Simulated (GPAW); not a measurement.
# CdTe (F-43m) in GPAW: notebook

The runs below take CdTe through equation of state, with OLYP+D3(BJ), RPBE+D3(BJ), RPBE+D4.

All numbers are computed with GPAW 26.7.0; they aren't measurements. Logs are shortened: lines on timing, memory, paths and dates and some standing lists are left out, and cuts for length are marked. The log counts tension as positive stress, the text compression.

**Measured values to compare with.**

“Multiscale insight into the Cd1-xZnxTe vibrational-mechanical properties -- High-pressure experiments and ab initio calculations”, 2023, arxiv:2306.14539 quotes, for a powder of CdTe: bulk modulus 42 ± 2 GPa.

The results are compared with them further down.

### 1 The crystal as given

The structure is cubic, space group F-43m (No. 216). The conventional cell has a = 6.410 Å, b = 6.410 Å, c = 6.410 Å, α = 90.00°, β = 90.00°, γ = 90.00°. Around Te (site symmetry -43m) lie 4 Cd at 2.78 Å. Cd (site symmetry -43m) has 4 Te at 2.78 Å as nearest neighbours.

### 2 Equation of state, OLYP+D3(BJ)

run.py reads:

```python
import spglib
from ase import Atoms
from ase.calculators.mixing import SumCalculator
from ase.eos import EquationOfState
from ase.io import Trajectory, read
from ase.units import GPa
from dftd3.ase import DFTD3
from gpaw import GPAW, PW, setup_paths

setup_paths.insert(0, '.')

atoms = read('CdTe.cif')
cell, positions, numbers = spglib.find_primitive(
    (atoms.cell[:], atoms.get_scaled_positions(), atoms.numbers), symprec=1e-4)
atoms = Atoms(numbers, cell=cell, scaled_positions=positions, pbc=True)

traj = Trajectory('eos.traj', 'w')
volumes, energies = [], []
for x in [0.94, 0.96, 0.98, 1.0, 1.02, 1.04, 1.06]:
    a = atoms.copy()
    a.set_cell(atoms.cell * x**(1 / 3), scale_atoms=True)
    calc = GPAW(mode=PW(600),
                xc='GGA_X_OPTX+GGA_C_LYP',
                kpts={'size': (6, 6, 6), 'gamma': True},
                occupations={'name': 'fermi-dirac', 'width': 0.05},
                nbands=18,
                convergence={'density': 1e-05, 'energy': 1e-05},
                eigensolver='davidson',
                maxiter=150,
                txt=f'eos-{x:.2f}.txt')
    a.calc = SumCalculator([calc, DFTD3(method='olyp', damping='d3bj')])
    energies.append(a.get_potential_energy())
    volumes.append(a.get_volume())
    p = -a.get_stress()[:3].mean() / GPa
    calc.write(f'eos-{x:.2f}.gpw')
    traj.write(a)
    print(f'{x:.2f} {volumes[-1]:10.4f} A^3 {energies[-1]:14.6f} eV {p:9.3f} GPa', flush=True)

v0, e0, B = EquationOfState(volumes, energies, eos='birchmurnaghan').fit()
print(f'V0 = {v0:.4f} A^3, E0 = {e0:.6f} eV, B0 = {B / GPa:.2f} GPa')
```

CdTe.cif reads:

```cif
data_CdTe
_cell_length_a 6.41000000
_cell_length_b 6.41000000
_cell_length_c 6.41000000
_cell_angle_alpha 90.00000000
_cell_angle_beta 90.00000000
_cell_angle_gamma 90.00000000
_space_group_name_H-M_alt 'F-43m'
_space_group_name_Hall 'F -4 2 3'
_space_group_IT_number 216
loop_
_space_group_symop_operation_xyz
'x,y,z'
'y,-x,-z'
'-x,-y,z'
'-y,x,-z'
'x,-y,-z'
'y,x,z'
'-x,y,-z'
'-y,-x,z'
'z,x,y'
'-z,y,-x'
'z,-x,-y'
'-z,-y,x'
'-z,x,-y'
'z,y,x'
'-z,-x,y'
'z,-y,-x'
'y,z,x'
'-x,-z,y'
'-y,z,-x'
'x,-z,-y'
'-y,-z,x'
'x,z,y'
'y,-z,-x'
'-x,z,-y'
'x,y+1/2,z+1/2'
'y,-x+1/2,-z+1/2'
'-x,-y+1/2,z+1/2'
'-y,x+1/2,-z+1/2'
'x,-y+1/2,-z+1/2'
'y,x+1/2,z+1/2'
'-x,y+1/2,-z+1/2'
'-y,-x+1/2,z+1/2'
'z,x+1/2,y+1/2'
'-z,y+1/2,-x+1/2'
'z,-x+1/2,-y+1/2'
'-z,-y+1/2,x+1/2'
'-z,x+1/2,-y+1/2'
'z,y+1/2,x+1/2'
'-z,-x+1/2,y+1/2'
'z,-y+1/2,-x+1/2'
'y,z+1/2,x+1/2'
'-x,-z+1/2,y+1/2'
'-y,z+1/2,-x+1/2'
'x,-z+1/2,-y+1/2'
'-y,-z+1/2,x+1/2'
'x,z+1/2,y+1/2'
'y,-z+1/2,-x+1/2'
'-x,z+1/2,-y+1/2'
'x+1/2,y,z+1/2'
'y+1/2,-x,-z+1/2'
'-x+1/2,-y,z+1/2'
'-y+1/2,x,-z+1/2'
'x+1/2,-y,-z+1/2'
'y+1/2,x,z+1/2'
'-x+1/2,y,-z+1/2'
'-y+1/2,-x,z+1/2'
'z+1/2,x,y+1/2'
'-z+1/2,y,-x+1/2'
'z+1/2,-x,-y+1/2'
'-z+1/2,-y,x+1/2'
'-z+1/2,x,-y+1/2'
'z+1/2,y,x+1/2'
'-z+1/2,-x,y+1/2'
'z+1/2,-y,-x+1/2'
'y+1/2,z,x+1/2'
'-x+1/2,-z,y+1/2'
'-y+1/2,z,-x+1/2'
'x+1/2,-z,-y+1/2'
'-y+1/2,-z,x+1/2'
'x+1/2,z,y+1/2'
'y+1/2,-z,-x+1/2'
'-x+1/2,z,-y+1/2'
'x+1/2,y+1/2,z'
'y+1/2,-x+1/2,-z'
'-x+1/2,-y+1/2,z'
'-y+1/2,x+1/2,-z'
'x+1/2,-y+1/2,-z'
'y+1/2,x+1/2,z'
'-x+1/2,y+1/2,-z'
'-y+1/2,-x+1/2,z'
'z+1/2,x+1/2,y'
'-z+1/2,y+1/2,-x'
'z+1/2,-x+1/2,-y'
'-z+1/2,-y+1/2,x'
'-z+1/2,x+1/2,-y'
'z+1/2,y+1/2,x'
'-z+1/2,-x+1/2,y'
'z+1/2,-y+1/2,-x'
'y+1/2,z+1/2,x'
'-x+1/2,-z+1/2,y'
'-y+1/2,z+1/2,-x'
'x+1/2,-z+1/2,-y'
'-y+1/2,-z+1/2,x'
'x+1/2,z+1/2,y'
'y+1/2,-z+1/2,-x'
'-x+1/2,z+1/2,-y'
loop_
_atom_site_label
_atom_site_type_symbol
_atom_site_symmetry_multiplicity
_atom_site_Wyckoff_symbol
_atom_site_fract_x
_atom_site_fract_y
_atom_site_fract_z
_atom_site_occupancy
Te1 Te 4 c 0.2500000000 0.2500000000 0.2500000000 1
Cd1 Cd 4 a 0.0000000000 0.0000000000 0.0000000000 1
```

Potentials or basis: PAW data sets generated in the run's folder for this functional, pw.

Command:

```sh
> gpaw-setup -f GGA_X_OPTX+GGA_C_LYP Cd Te
> OMP_NUM_THREADS=1 python run.py
```

What it wrote:

```text
__  _  _
 | _ |_)|_||  |
 |__||  | ||/\| - 26.7.0

Input parameters:
  mode=PW(ecut=600.0),
  convergence={'density': 1e-05, 'energy': 1e-05},
  eigensolver=Davidson(niter=2),
  kpts=MonkhorstPack(size=(6, 6, 6), gamma=True),
  maxiter=150,
  nbands=18,
  occupations=Occupations(name='fermi-dirac', width=0.05),
  xc=XC(name='GGA_X_OPTX+GGA_C_LYP')

Diagonalizing LCAO Hamiltonian
Converting LCAO to pw mode

            Te

       Cd

Atoms  # Å, Bohr magnetons
|   | symbol |        x |        y |        z |    initial magnetic moments |
|---|--------|----------|----------|----------|-----------------------------|
| 0 |     Te | 1.569787 | 1.569787 | 1.569787 | ( 0.0000,  0.0000,  0.0000) |
| 1 |     Cd | 0.000000 | 0.000000 | 0.000000 | ( 0.0000,  0.0000,  0.0000) |

Unit cell  # Å
| periodic |        x |        y |        z |  lengths |    angles |
|----------|----------|----------|----------|----------|-----------|
|      yes | 0.000000 | 3.139573 | 3.139573 | 4.440027 | 60.000000 |
|      yes | 3.139573 | 0.000000 | 3.139573 | 4.440027 | 60.000000 |
|      yes | 3.139573 | 3.139573 | 0.000000 | 4.440027 | 60.000000 |

Number of symmetries: 24
Symmetry operations  # r_c * U_cc + t_c -> r_c
|    | kind |            matrix            |
|----|------|------------------------------|
|  0 |  E   |  1, 0, 0,  0, 1, 0,  0, 0, 1 |
|  1 |  σ   |  1, 0, 0,  0, 0, 1,  0, 1, 0 |
|  2 |  σ   |  1, 0,-1,  0, 1,-1,  0, 0,-1 |
|  3 |  C3  |  1, 0,-1,  0, 0,-1,  0, 1,-1 |
|  4 |  C3  |  1,-1, 0,  0,-1, 1,  0,-1, 0 |
|  5 |  σ   |  1,-1, 0,  0,-1, 0,  0,-1, 1 |
|  6 |  σ   |  0, 1, 0,  1, 0, 0,  0, 0, 1 |
|  7 |  C3  |  0, 1, 0,  0, 0, 1,  1, 0, 0 |
|  8 |  C2  |  0, 1,-1,  1, 0,-1,  0, 0,-1 |
|  9 |  S4  |  0, 1,-1,  0, 0,-1,  1, 0,-1 |
| 10 |  C3  |  0, 0, 1,  1, 0, 0,  0, 1, 0 |
| 11 |  σ   |  0, 0, 1,  0, 1, 0,  1, 0, 0 |
| 12 |  S4  |  0, 0,-1,  1, 0,-1,  0, 1,-1 |
| 13 |  C3  |  0, 0,-1,  0, 1,-1,  1, 0,-1 |
| 14 |  S4  |  0,-1, 1,  1,-1, 0,  0,-1, 0 |
| 15 |  C2  |  0,-1, 1,  0,-1, 0,  1,-1, 0 |
| 16 |  C3  |  0,-1, 0,  1,-1, 0,  0,-1, 1 |
| 17 |  S4  |  0,-1, 0,  0,-1, 1,  1,-1, 0 |
| 18 |  S4  | -1, 1, 0, -1, 0, 1, -1, 0, 0 |
| 19 |  C3  | -1, 1, 0, -1, 0, 0, -1, 0, 1 |
| 20 |  C3  | -1, 0, 1, -1, 1, 0, -1, 0, 0 |
| 21 |  S4  | -1, 0, 1, -1, 0, 0, -1, 1, 0 |
| 22 |  σ   | -1, 0, 0, -1, 1, 0, -1, 0, 1 |
| 23 |  C2  | -1, 0, 0, -1, 0, 1, -1, 1, 0 |

BZ-sampling:
  Number of BZ points: 216
  Number of IBZ points: 16

  Monkhorst-Pack size: [6, 6, 6]
  Monkhorst-Pack shift: [0.08333333333333333, 0.08333333333333333, 0.08333333333333333]

K-points  # in reciprocal-cell coordinates
|     |                                coordinates |     weight |
|-----|--------------------------------------------|------------|
|   0 | (  0.00000000,   0.00000000,   0.00000000) | 0.00462963 |
|   1 | (  0.16666667,   0.16666667,   0.00000000) | 0.02777778 |
|   2 | (  0.16666667,   0.16666667,   0.16666667) | 0.03703704 |
|   3 | (  0.33333333,   0.16666667,   0.16666667) | 0.05555556 |
|   4 | (  0.33333333,   0.33333333,  -0.33333333) | 0.05555556 |
|   5 | (  0.33333333,   0.33333333,   0.00000000) | 0.02777778 |
|   6 | (  0.33333333,   0.33333333,   0.16666667) | 0.11111111 |
|   7 | (  0.33333333,   0.33333333,   0.33333333) | 0.03703704 |
|   8 | (  0.50000000,   0.33333333,  -0.33333333) | 0.11111111 |
|   9 | (  0.50000000,   0.33333333,  -0.16666667) | 0.05555556 |
| ... |                                            |            |
|  15 | (  0.50000000,   0.50000000,   0.50000000) | 0.01851852 |

Plane wave coefficients: 2085
Cutoff: 600.0 eV

Spin-components: 1 (collinear spins)
Bands:           18
Projectors:      11
Spin-degeneracy: 2
Datatype:        complex128

Parallelization:
  kpt:    1
  domain: 1
  band:   1

Density:
  Valence electrons: 18.0
  Components: 1
  Grid points: [27 27 27]
  Charge: 0.0  # |e|

Potential:
  Grid points: [27 27 27]

species:
  Te:
    name:    Tellurium
    Z:       52.0
    valence: 6
    core:    46
    charge:  0.0  # [|e|]
    compensation charges:
      type: gauss
      rc: 0.36  # [Å]
      lmax: 2
    cutoffs:
      filter: 2.09  # [Å]
      core: 3.17  # [Å]
    projectors
    | kind |    occ | energy [eV] | rcut [Å] |
    |------|--------|-------------|----------|
    |   5s |  2.000 |     -14.941 |    1.180 |
    |   5p |  4.000 |      -5.780 |    1.196 |
    |    s |        |      12.270 |    1.180 |
    |    p |        |      21.432 |    1.196 |
    |    d |        |       0.000 |    1.238 |

    Using partial waves for Te as LCAO basis

  Cd:
    name:    Cadmium
    Z:       48.0
    valence: 12
    core:    36
    charge:  0.0  # [|e|]
    compensation charges:
      type: gauss
      rc: 0.38  # [Å]
      lmax: 2
    cutoffs:
      filter: 2.12  # [Å]
      core: 2.62  # [Å]
    projectors
    | kind |    occ | energy [eV] | rcut [Å] |
    |------|--------|-------------|----------|
    |   5s |  2.000 |      -5.307 |    1.191 |
    |   5p |  0.000 |      -1.079 |    1.228 |
    |   4d | 10.000 |     -11.814 |    1.164 |
    |    s |        |      21.904 |    1.191 |
    |    p |        |      26.132 |    1.228 |
    |    d |        |      15.397 |    1.164 |

    Using partial waves for Cd as LCAO basis

Reference energy: -337096.001093  # eV

eigensolver:
  Davidson
  Converge bands: occupied
  niter=2

density mixing:
  MSR1-Mixer
  Pratt-step length: 0.05
  Maximum mixing coefficient: 0.75
  Old densities: 10
  SVD Regularization: 0.005
  Good broyden scale: 1.0
  Trust region scale: 1.0
  Backstep threshold: 4.0
  History deletion threshold: 6.0
  Fourier metric: weight=20.0, sigma=0.015

occupation numbers:
  Fermi-Dirac:
    width: 0.0500  # eV

poisson solver:
  ecut: 4800.0  # eV

xc functional:
  name: GGA_X_OPTX+GGA_C_LYP with 2 nearest neighbor stencil

convergence criteria:
- Maximum integral of absolute [dens]ity change: 1e-05 electrons / valence electron
- Maximum [total energy] change in last 3 cyles: 1e-05 eV / valence electron
- Maximum integral of absolute [eigenst]ate change: 4e-08 eV^2 / valence electron
maximum number of iterations: 150

SCF iterations
|iter     | |      energy | eigst |  dens |
|---------|-|-------------|-------|-------|
|iter:   1| |   -3.698301 | -0.31 |       |
|iter:   2| |   -3.658283 | -2.13 | -1.22 |
|iter:   3| |   -3.513605 | -1.73 | -1.25 |
|iter:   4| |   -3.513758 | -2.95 | -1.73 |
|iter:   5| |   -3.515859 | -3.50 | -2.12 |
|iter:   6| |   -3.516260 | -4.24 | -2.74 |
|iter:   7| |   -3.516316 | -4.92 | -3.37 |
|iter:   8| |   -3.516323c| -5.67 | -3.89 |
|iter:   9| |   -3.516324c| -6.58 | -4.56 |
|iter:  10| |   -3.516324c| -7.23 | -5.00c|
|iter:  11| |   -3.516324c| -8.04c| -5.57c|

Converged in 11 steps
Energy contributions relative to reference atoms: (reference = -337096.001093)

Energy contributions:
  Kinetic:          31.260074
  Coulomb:         -27.484316
  Zero:              0.244013
  External:          0.000000
  Xc:               -7.536096
  Entropy:          -0.000000
  Spinorbit:         0.000000
  ----------------------------
  Free energy:      -3.516324
  Extrapolated:     -3.516324

dipole moment: (-25.140325, -25.140325, -25.140325)  # |e|*Ang

Fermi level: 5.717
Eigenvalues  # (at kpt = [0.000, 0.000, 0.000])
| band index |      eig [eV] | occ [0-2] |
|------------|---------------|-----------|
|          0 |        -6.681 |     2.000 |
|          1 |        -3.813 |     2.000 |
|          2 |        -3.813 |     2.000 |
|          3 |        -3.813 |     2.000 |
|          4 |        -3.495 |     2.000 |
|          5 |        -3.495 |     2.000 |
[... 10 lines left out ...]
|         16 |        15.609 |     0.000 |
|         17 |        15.609 |     0.000 |

Gap: 1.452 eV
Transition (v -> c):
  (s=0, k=0, n=8, [0.00, 0.00, 0.00]) -> (s=0, k=0, n=9, [0.00, 0.00, 0.00])
No difference between direct/indirect transitions

Stress tensor  # eV/Ang^3
|         x |         y |         z |
|-----------|-----------|-----------|
| -0.057990 | -0.000000 |  0.000000 |
| -0.000000 | -0.057990 |  0.000000 |
|  0.000000 |  0.000000 | -0.057990 |

# Writing to eos-0.94.gpw (mode='')
```

Wall time 99 s (1 thread of Arm Neoverse V1, shared host); peak memory 0.25 GiB.

What came out:

```yaml
Equilibrium_volume: 32.67 Å³/atom
Bulk_modulus: 42 GPa
Pressure_derivative_of_the_bulk_modulus: 5.0
```

Energy against volume, from the lowest point:
```csv
volume (Å³/atom),energy (meV/atom)
30.947,12.90
31.605,4.55
32.263,0.41
32.922,0.00
33.580,2.90
34.239,8.73
34.897,17.14
```

Spin-orbit coupling is left out, which matters for the levels of Te.

### 3 Equation of state, RPBE+D3(BJ)

run.py reads:

```python
from ase.calculators.mixing import SumCalculator
from ase.eos import EquationOfState
from ase.io import Trajectory
from ase.spacegroup import crystal
from ase.units import GPa
from dftd3.ase import DFTD3
from gpaw import GPAW, PW

# Te 4c
# Cd 4a
atoms = crystal(['Te', 'Cd'],
                basis=[[0.25, 0.25, 0.25],
                       [0.0, 0.0, 0.0]],
                spacegroup=216, setting=1,  # F-43m
                cellpar=[6.41, 6.41, 6.41, 90.0, 90.0, 90.0],
                primitive_cell=True)

traj = Trajectory('eos.traj', 'w')
volumes, energies = [], []
for x in [0.94, 0.96, 0.98, 1.0, 1.02, 1.04, 1.06]:
    a = atoms.copy()
    a.set_cell(atoms.cell * x**(1 / 3), scale_atoms=True)
    calc = GPAW(mode=PW(600),
                xc='RPBE',
                kpts={'size': (6, 6, 6), 'gamma': True},
                occupations={'name': 'fermi-dirac', 'width': 0.05},
                nbands=18,
                convergence={'density': 1e-05, 'energy': 1e-05},
                maxiter=150,
                txt=f'eos-{x:.2f}.txt')
    a.calc = SumCalculator([calc, DFTD3(method='rpbe', damping='d3bj')])
    energies.append(a.get_potential_energy())
    volumes.append(a.get_volume())
    p = -a.get_stress()[:3].mean() / GPa
    calc.write(f'eos-{x:.2f}.gpw')
    traj.write(a)
    print(f'{x:.2f} {volumes[-1]:10.4f} A^3 {energies[-1]:14.6f} eV {p:9.3f} GPa', flush=True)

v0, e0, B = EquationOfState(volumes, energies, eos='birchmurnaghan').fit()
print(f'V0 = {v0:.4f} A^3, E0 = {e0:.6f} eV, B0 = {B / GPa:.2f} GPa')
```

Potentials or basis: the program's PAW data sets (release 1.2.1) made for this functional, pw.

Command:

```sh
> OMP_NUM_THREADS=1 python run.py
```

What it wrote:

```text
__  _  _
 | _ |_)|_||  |
 |__||  | ||/\| - 26.7.0

Input parameters:
  mode=PW(ecut=600.0),
  convergence={'density': 1e-05, 'energy': 1e-05},
  kpts=MonkhorstPack(size=(6, 6, 6), gamma=True),
  maxiter=150,
  nbands=18,
  occupations=Occupations(name='fermi-dirac', width=0.05),
  xc=XC(name='RPBE')

Diagonalizing LCAO Hamiltonian
Converting LCAO to pw mode

            Te

       Cd

Atoms  # Å, Bohr magnetons
|   | symbol |        x |        y |        z |    initial magnetic moments |
|---|--------|----------|----------|----------|-----------------------------|
| 0 |     Te | 1.580842 | 1.580842 | 1.580842 | ( 0.0000,  0.0000,  0.0000) |
| 1 |     Cd | 0.000000 | 0.000000 | 0.000000 | ( 0.0000,  0.0000,  0.0000) |

Unit cell  # Å
| periodic |        x |        y |        z |  lengths |    angles |
|----------|----------|----------|----------|----------|-----------|
|      yes | 0.000000 | 3.161684 | 3.161684 | 4.471296 | 60.000000 |
|      yes | 3.161684 | 0.000000 | 3.161684 | 4.471296 | 60.000000 |
|      yes | 3.161684 | 3.161684 | 0.000000 | 4.471296 | 60.000000 |
[... 171 lines left out ...]
|iter:   8| |   -4.194445c| -7.39 | -4.35 |
|iter:   9| |   -4.194445c| -7.69c| -4.96 |
|iter:  10| |   -4.194445c| -8.25c| -5.54c|

Converged in 10 steps
Energy contributions relative to reference atoms: (reference = -336981.643095)

Energy contributions:
  Kinetic:          28.235900
  Coulomb:         -25.129077
  Zero:              0.265504
  External:          0.000000
  Xc:               -7.566772
  Entropy:          -0.000000
  Spinorbit:         0.000000
  ----------------------------
  Free energy:      -4.194445
  Extrapolated:     -4.194445

dipole moment: (-25.515174, -25.515174, -25.515174)  # |e|*Ang

Fermi level: 5.260
Eigenvalues  # (at kpt = [0.000, 0.000, 0.000])
| band index |      eig [eV] | occ [0-2] |
|------------|---------------|-----------|
|          0 |        -6.911 |     2.000 |
|          1 |        -3.875 |     2.000 |
|          2 |        -3.875 |     2.000 |
|          3 |        -3.875 |     2.000 |
|          4 |        -3.557 |     2.000 |
|          5 |        -3.557 |     2.000 |
[... 10 lines left out ...]
|         16 |        14.903 |     0.000 |
|         17 |        14.903 |     0.000 |

Gap: 1.147 eV
Transition (v -> c):
  (s=0, k=0, n=8, [0.00, 0.00, 0.00]) -> (s=0, k=0, n=9, [0.00, 0.00, 0.00])
No difference between direct/indirect transitions

Stress tensor  # eV/Ang^3
|         x |         y |         z |
|-----------|-----------|-----------|
| -0.050379 | -0.000000 | -0.000000 |
| -0.000000 | -0.050379 |  0.000000 |
| -0.000000 |  0.000000 | -0.050379 |

# Writing to eos-0.96.gpw (mode='')
```

eos-0.94.txt:

```text
SCF iterations
|iter     | |      energy | eigst |  dens |
|---------|-|-------------|-------|-------|
|iter:   1| |   -4.326599 | -0.32 |       |
|iter:   2| |   -4.283877 | -2.34 | -1.24 |
|iter:   3| |   -4.120625 | -1.74 | -1.28 |
|iter:   4| |   -4.121687 | -3.15 | -1.75 |
|iter:   5| |   -4.122026 | -3.71 | -2.17 |
[... 43 lines left out ...]
|         16 |        15.139 |     0.000 |
|         17 |        15.139 |     0.000 |

Gap: 1.212 eV
Transition (v -> c):
  (s=0, k=0, n=8, [0.00, 0.00, 0.00]) -> (s=0, k=0, n=9, [0.00, 0.00, 0.00])
No difference between direct/indirect transitions

Stress tensor  # eV/Ang^3
|         x |         y |         z |
|-----------|-----------|-----------|
| -0.059420 | -0.000000 |  0.000000 |
| -0.000000 | -0.059420 |  0.000000 |
|  0.000000 |  0.000000 | -0.059420 |

# Writing to eos-0.94.gpw (mode='')
```

Run time: 1.7 min. Hardware: 1 thread of Arm Neoverse V1, shared host; peak memory 0.24 GiB.

What came out:

```yaml
Equilibrium_volume: "30.70 Å³/atom (rough: see the caveat)"
Bulk_modulus: 56 GPa (rough)
```

Energy against volume, from the lowest point:
```csv
volume (Å³/atom),energy (meV/atom)
30.947,0.00
31.605,4.08
32.263,12.35
32.922,24.35
33.580,39.67
34.239,57.91
34.897,78.75
```

Caveat: the minimum lies near or beyond the end of the volumes run.

(Continued in part 2 of 2.)
